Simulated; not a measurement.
## Li3Sb: the effect of functional

The system is Li3Sb.

```xyz
4
Lattice="0.0000 3.2057 3.2057 3.2057 0.0000 3.2057 3.2057 3.2057 0.0000" Properties=species:S:1:pos:R:3 pbc="T T T"
Sb    0.0000    0.0000    0.0000
Li    1.6028    1.6028    1.6028
Li    4.8085    4.8085    4.8085
Li    3.2057    3.2057    3.2057
```

The cell comes from a database or a generator and needn't be the stable form of this composition.

The cell isn't the ideal one: volume scaled by 0.94.

Alike in all runs:

- Program: an electronic-structure code
- Task: single point
- Potentials or basis: all-electron LAPW, scalar-relativistic
- Basis error allowed: 0.002 eV/atom
- k mesh: 7 × 7 × 7
- Occupations: fermi-dirac, width 0.05 eV
- Spin: no spin polarisation

| functional | cutoff | gap on the mesh (eV) | pressure (GPa) |
| --- | --- | --- | --- |
| LDA | 147 eV (chosen from the basis error) | ? | ? |
| PBEsol | 146 eV (chosen from the basis error) | 0.83 | 1.3 |
| r2SCAN | 146 eV (chosen from the basis error) | 1.23 | 2.4 |

Problem. What does the run with functional LDA give?

Solution. gap on the mesh 0.86 eV; pressure -0.5 GPa.

Caveats: spin-orbit coupling is left out, which moves the levels of the heavy elements; an odd mesh through Γ misses points on the zone boundary, where band edges often lie.

Wall-clock times with 4 atoms in the input: PBEsol single point, 1.2 s; LDA single point, 1.3 s; r2SCAN single point, 2 s. They ran on 2 threads of Intel Xeon 6975P-C (Granite Rapids). Launch command: `dft run input.yaml --threads 2 --pin off --max-ram 6144MiB --backend cpu --events-out ev --progress --plain --runs-dir out`. This isn't a like-for-like benchmark. The hosts were shared, and the program was a development build.
